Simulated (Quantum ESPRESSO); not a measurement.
The system is NbB2.

```
Nb B
1.0
     3.08600    0.00000    0.00000
    -1.54300    2.67255    0.00000
     0.00000    0.00000    3.30600
Nb B
1 2
Direct
  0.00000 0.00000 0.00000
  0.66667 0.33333 0.50000
  0.33333 0.66667 0.50000
```

* Program: Quantum ESPRESSO 7.5
* Task: single point
* Functional: PBE
* Potentials or basis: SSSP 1.3 efficiency PBE
* Cutoff: 748 eV
* Density cutoff: 5987 eV
* k mesh: 10 × 10 × 8
* Occupations: fermi-dirac, width 0.05 eV
* Spin: no spin polarisation

On this cell: pressure 6.1 GPa; largest force under 0.003 eV/Å; band gap on the k mesh none (metal or under the smearing width).

The same run follows on a disturbed copy (atoms moved at random, drawn with an rms of 0.05 Å):

```xyz
3
Lattice="3.0860 0.0000 0.0000 -1.5430 2.6726 0.0000 0.0000 0.0000 3.3060" Properties=species:S:1:pos:R:3 pbc="T T T"
Nb    0.0032   -0.0156    0.0345
B     1.5285    0.8822    1.6358
B     0.0390    1.7519    1.7127
```

Problem. What does the disturbed cell give?

Solution. The energy (extrapolated to zero smearing) moves by +13.8 meV/atom; pressure 6.7 GPa; largest force 0.933 eV/Å; band gap on the k mesh none (metal or under the smearing width).

Forces on the atoms (eV/Å):
```
Nb   0.105 -0.040 -0.208
B    0.675 -0.297  0.571
B   -0.779  0.336 -0.363
```

Stress tensor (GPa, compression positive):
```
 7.04 -0.10  0.10
-0.10  6.83 -0.03
 0.10 -0.03  6.21
```

Run times: of two timed runs behind this (PBE single point; inputs of 3 atoms), the shorter took 46 s of wall time and the longer 3 min, on one thread of Intel Xeon Platinum 8375C (Ice Lake). Launch command: `OMP_NUM_THREADS=1 pw.x -in pw.in > pw.out`. The hosts were shared, so the times are rough.
